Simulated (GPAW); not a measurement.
A calculation with GPAW 26.7.0 of Ti3InC (native input, structure from a POSCAR):

File run.py:

```python
from ase.io import read
from gpaw import PW
from gpaw.dft import DFT

atoms = read('POSCAR')

dft = DFT(atoms,
          mode=PW(800),
          xc='PBE',
          kpts={'size': (6, 6, 6), 'gamma': True},
          occupations={'name': 'fermi-dirac', 'width': 0.05},
          nbands=47,
          convergence={'density': 1e-05, 'energy': 1e-05},
          maxiter=150,
          txt='gpaw.txt')
print(f'Energy: {dft.calculate_energy():.6f} eV')
print('Forces (eV/A):')
print(dft.calculate_forces().round(4))
print('Stress (eV/A^3):', dft.calculate_stress().round(6))
dft.write_gpw_file('gs.gpw')
```

File POSCAR:

```
Ti3InC
1.0
    4.2355610800      0.0000000000      0.0000000000
    0.0000000000      4.2355610800      0.0000000000
    0.0000000000      0.0000000000      4.2355610800
In Ti C
1 3 1
Direct
    0.0000000000      0.0000000000      0.0000000000
    0.0000000000      0.5000000000      0.5000000000
    0.5000000000      0.0000000000      0.5000000000
    0.5000000000      0.5000000000      0.0000000000
    0.5000000000      0.5000000000      0.5000000000
```

Potentials or basis: GPAW PAW data sets (gpaw-data 1.2.1), pw.

The run is started by

```sh
$ OMP_NUM_THREADS=1 python run.py
```

The cell comes from a database or a generator and needn't be the stable form of this composition.

Write the same calculation in another form: ASE script, structure typed inline.

As run:

run.py

```python
from ase import Atoms
from ase.dft.bandgap import bandgap
from ase.io import write
from ase.units import Bohr, GPa
from gpaw import GPAW, PW
from gpaw.elf import elf_from_dft_calculation

atoms = Atoms(['In', 'Ti', 'Ti', 'Ti', 'C'],
              cell=[[4.23556108, 0.0, 0.0],
                    [0.0, 4.23556108, 0.0],
                    [0.0, 0.0, 4.23556108]],
              scaled_positions=[[0.0, 0.0, 0.0],
                                [0.0, 0.5, 0.5],
                                [0.5, 0.0, 0.5],
                                [0.5, 0.5, 0.0],
                                [0.5, 0.5, 0.5]],
              pbc=True)

calc = GPAW(mode=PW(800),
            xc='PBE',
            kpts={'size': (6, 6, 6), 'gamma': True},
            occupations={'name': 'fermi-dirac', 'width': 0.05},
            nbands=47,
            convergence={'density': 1e-05, 'energy': 1e-05},
            maxiter=150,
            txt='gpaw.txt')
atoms.calc = calc
energy = atoms.get_potential_energy()
forces = atoms.get_forces()
stress = atoms.get_stress()
calc.write('gs.gpw')
write('result.traj', atoms)
print(f'Energy: {energy:.6f} eV')
print('Forces (eV/A):')
print(forces.round(4))
print('Stress (GPa):', (stress / GPa).round(3))
print('Fermi level:', round(calc.get_fermi_level(), 4), 'eV')
print(f'Gap: {bandgap(calc)[0]:.4f} eV, direct: {bandgap(calc, direct=True)[0]:.4f} eV')

# fields on the real-space grid
write('density.cube', atoms, data=calc.get_pseudo_density() * Bohr**3)
write('potential.cube', atoms, data=calc.get_electrostatic_potential())
write('elf.cube', atoms, data=elf_from_dft_calculation(calc).data)
```

Potentials or basis: GPAW PAW data sets (gpaw-data 1.2.1), pw.

Command:

```console
$ OMP_NUM_THREADS=1 python run.py
```

Both were run:

|  | native input, structure from a POSCAR | ASE script, structure typed inline |
| --- | --- | --- |
| Pressure | 1.2 GPa | 1.2 GPa |
| Band gap on the k mesh | none (metal or under the smearing width) | none (metal or under the smearing width) |

Keys that steer only the numerical path or the files written may differ.

Of two timed runs behind this (PBE single point; inputs of 5 atoms), the shorter took 66 s of wall time and the longer 78 s, on one thread of Arm Neoverse V1 or Arm Neoverse V2. The hosts were shared with other jobs.
